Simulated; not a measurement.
**Competing spin states in SrFe2As2**

```
CELL_PARAMETERS angstrom
-1.96215 1.96215 6.18220
1.96215 -1.96215 6.18220
1.96215 1.96215 -6.18220
ATOMIC_POSITIONS crystal
Sr 0.00000 0.00000 0.00000
Fe 0.25000 0.75000 0.50000
Fe 0.75000 0.25000 0.50000
As 0.36000 0.36000 0.00000
As 0.64000 0.64000 0.00000
```

Method: r2SCAN, PAW datasets, plane waves to 500 eV, 8×8×8 Γ-centred mesh, fermi-dirac occupations of width 0.050 eV. The atoms are fixed and numbered as listed; spin is collinear, without spin-orbit coupling.

Different starts of the self-consistent cycle ended in different solutions. Their moments in μB:

```tsv
state	Fe2	Fe3	other atoms together	size of the net moment a cell
A	0.00	0.00	0.00	0.00
B	2.61	-2.61	0.00	0.00
C	2.68	2.68	-0.04	5.45
```

Site moments are taken in small spheres that don't touch (radius about 0.4 of the atom's shortest bond), so those of the magnetic atoms read low, and they needn't add up to the net moment. State A was run without spin polarisation.

Q: What is the order in energy at zero smearing?

A: State B (antiparallel, compensated) is lowest; C (parallel moments) lies 13.4 meV above it, A (without moments) lies 204 meV above it, all counted an atom of the cell.

Q: Which states have a gap on the mesh, and what pressure does each exert on this cell?

A: A: no gap, -7.6 GPa; B: no gap, 3.2 GPa; C: no gap, 2.8 GPa (positive in compression). Moments take up room: without them the pressure is lower, so that state wants a smaller cell.

Q: What does magnetism gain here?

A: 204 meV an atom of the cell, or 510 meV for each Fe atom, against state A, which has none. In a metal like this the level decides whether moments form at all, so this is no ordering energy.

The cell is that of a Crystallography Open Database entry, unchanged.

Caveats: only orders that fit this cell and collinear spins were tried, so the true order may need a larger cell or canted moments; atoms and cell are not relaxed, and each state would relax in its own way; r2SCAN overestimates the moments and magnetic energies of itinerant metals, and can make a paramagnetic metal magnetic; the k mesh is coarse, so differences of a few meV are uncertain where a state is a metal; one start a pattern, so a lower state of the same pattern may exist.
